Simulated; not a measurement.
## Debugging a calculation of Ti$_{2}$C

Someone meant to compute Ti$_{2}$C with PBEsol, plane waves and PAW and wrote this input.

```yaml
crystal:
  lattice:
    - [1.540698181, 0.8895225095, 4.8137698526]
    - [-1.540698181, 0.8895225095, 4.8137698526]
    - [0.0, -1.779045019, 4.8137698526]
  atoms:
    - { symbol: Ti, position: [0.0, 0.0, 3.5453] }
    - { symbol: Ti, position: [0.0, 0.0, 10.896] }
    - { symbol: C, position: [0.0, 0.0, 7.2207] }
basis:
  ecutwfc: 420
kpoints:
  mp_grid: { grid: [6, 6, 6] }
hamiltonian:
  xc: pbesol
scf:
  occupations: { method: gaussian, width: 0.1 }
  max_iter: 100
output:
  forces: true
  stress: true
  eigenvalues: true
```

Command:

```bash
dft run input.yaml --threads 1 --pin off --max-ram 2560MiB --backend cpu --events-out ev --progress --plain --runs-dir out
```

From the log (HF is the Harris–Foulkes energy, dr2 the density residual in eV):

```text
Pseudopotential: C, paw, valence charge 4, recommended cutoff 420 eV (normal)
Crystal: 3 atoms, lattice volume = 39.583 Å³
Basis set: ecut = 420 eV, 785 PW (Γ), FFT grids on a1−a3, a2−a3, a3, exchange–correlation on 48×48×72 points (8 copies of the dense FFT grid, shifted against one another)
Bands: 18, of which v1, the nominal top of the filled ones, is band 14 counted from 1 (13 counted from 0)
Symmetry: 2 space group operations
Space group: Cm (ITA 8), of the structure as read, at distance tolerance 3.4e-5 Å
k-points: 68 of 216 (time reversal used)
PAW frozen core: Ti, regenerated for the run's functional, and the local potential with it (the file was generated under x = pbe(κ = 0.804, μ = 0.2195), c = pbe(β = 0.0667))
PAW frozen core: C, regenerated for the run's functional, and the local potential with it (the file was generated under x = pbe(κ = 0.804, μ = 0.2195), c = pbe(β = 0.0667))
Initial density: superposition of atomic densities, corrected by the library's trained network
SCF iter   1: HF=-5188.449383 eV  Δρ=3.38e-2  dr2=5.22e-1
SCF iter   2: HF=-5188.379340 eV  Δρ=1.77e-2  dr2=1.65e-1
SCF iter   3: HF=-5188.351786 eV  Δρ=2.72e-3  dr2=4.48e-3
SCF iter   4: HF=-5188.351080 eV  Δρ=5.26e-4  dr2=9.88e-5
SCF iter   5: HF=-5188.351077 eV  Δρ=1.27e-4  dr2=5.67e-6
SCF iter   6: HF=-5188.351078 eV  Δρ=3.37e-5  dr2=4.25e-7
SCF iter   7: F=-5188.351078 eV  HF=-5188.351078 eV  Δρ=7.41e-6  dr2=2.70e-8
SCF 1 converged in 7 iterations: F = -5188.351078 eV  dr2 = 2.70e-8
SCF converged after 7 iterations
Free energy (F): -5188.351078 eV
E sigma→0 (E₀):  -5188.343297 eV
Entropy (-TS):   -0.015561 eV (-5.187 meV/atom)
Fermi energy:    12.718238 eV
--- Forces (eV/Å), atoms counted from 1 ---
  atom   1  Ti    -0.00000000    -0.28401061    -3.53713168
  atom   2  Ti     0.00000000     0.27785953     3.55245232
  atom   3  C      0.00000000     0.00615072    -0.01532551
--- Stress (GPa, compression-positive) ---
       -0.456334       0.000000      -0.000000
        0.000000      15.207740     -72.214316
       -0.000000     -72.214319     150.009714
  P = ⅓ Tr σ = 54.9204 GPa (549.204 kbar)
```

**Question.** Which fault does the input hold?
A. A charge on a gapped cell under fixed occupations
B. Starting moments far too small
C. A cutoff meant in rydberg typed as eV
D. Spin-orbit coupling without non-collinear spin
E. Cartesian positions typed as fractional ones

**Answer.** E. The positions, taken modulo the cell, no longer form the crystal. The cure is fractional positions.

Mended input, as a difference (which also takes the mesh and iteration limit of the reference run):

```diff
 crystal:
   atoms:
-    - { symbol: Ti, position: [0.0, 0.0, 3.5453] }
-    - { symbol: Ti, position: [0.0, 0.0, 10.896] }
-    - { symbol: C, position: [0.0, 0.0, 7.2207] }
+    - { symbol: Ti, position: [0.24549783, 0.24549783, 0.24549783] }
+    - { symbol: Ti, position: [0.75450217, 0.75450217, 0.75450217] }
+    - { symbol: C, position: [0.5, 0.5, 0.5] }
 kpoints:
-  mp_grid: { grid: [6, 6, 6] }
+  mp_grid: { grid: [18, 18, 18] }
 scf:
-  max_iter: 100
```

With the mended input the run converges and gives a largest force of 0.199 eV/Å, a pressure of -4.69 GPa. The faulty run's energy lay 2.75 eV per atom higher.

The mended run took 24 s on 1 thread of Arm Neoverse V1, on a shared host, peak memory 0.57 GiB.